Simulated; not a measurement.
# Ge2Mo under changes of volume

One of the cells (15.041 Å³/atom); the others are scaled copies at fixed shape and fractional positions:

```xyz
3
Lattice="-1.6601 1.6601 4.0932 1.6601 -1.6601 4.0932 1.6601 1.6601 -4.0932" Properties=species:S:1:pos:R:3 pbc="T T T"
Mo    0.0000    0.0000    0.0000
Ge    0.0000    0.0000    2.7697
Ge    0.0000    0.0000    5.4167
```

The cell comes from a database or a generator and needn't be the stable form of this composition.

* Program: an electronic-structure code
* Functional: PBE
* Potentials or basis: all-electron LAPW, scalar-relativistic
* Cutoff: 260 eV (chosen from the basis error)
* Basis error allowed: 0.001 eV/atom
* k mesh: 11 × 11 × 11
* Occupations: fermi-dirac, width 0.05 eV
* Spin: no spin polarisation

```tsv
volume (Å³/atom)	energy over the lowest point (meV/atom)	pressure (GPa)	largest force (eV/Å)
14.138	?	?	?
14.439	33.48	12.1	0.235
14.740	14.93	7.8	0.168
15.041	4.05	4.0	0.105
15.341	0.00	0.5	0.047
15.642	2.09	-2.6	0.008
15.943	9.62	-5.3	0.059
```

Task: What does the run at 14.138 Å³/atom give?

Result: Energy over the lowest point 60.60 meV/atom; pressure 16.9 GPa; largest force 0.308 eV/Å.

Worked out: A Birch-Murnaghan fit of order 3 (a polynomial in V^(-2/3)) to the other rows has its minimum at 15.38 Å³/atom with B0 = V·E''(V) = 164 GPa and B' = 4.7 at fixed shape and positions, which overstates the stiffness. It gives 60.62 meV/atom at 14.138 Å³/atom, against the run's 60.60, and -dE/dV = 16.9 GPa, against 16.9.

Energies are extrapolated to zero smearing.

Cost: 7 timed runs behind this (PBE single point; inputs of 3 atoms) took 37 to 39 s of wall time each (median 39 s), on 2 threads of Arm Neoverse V1. Launch command: `dft run input.yaml --threads 2 --pin off --max-ram 6144MiB --backend cpu --events-out ev --progress --plain --runs-dir out`. The hosts were shared with other jobs. The program was a development build.
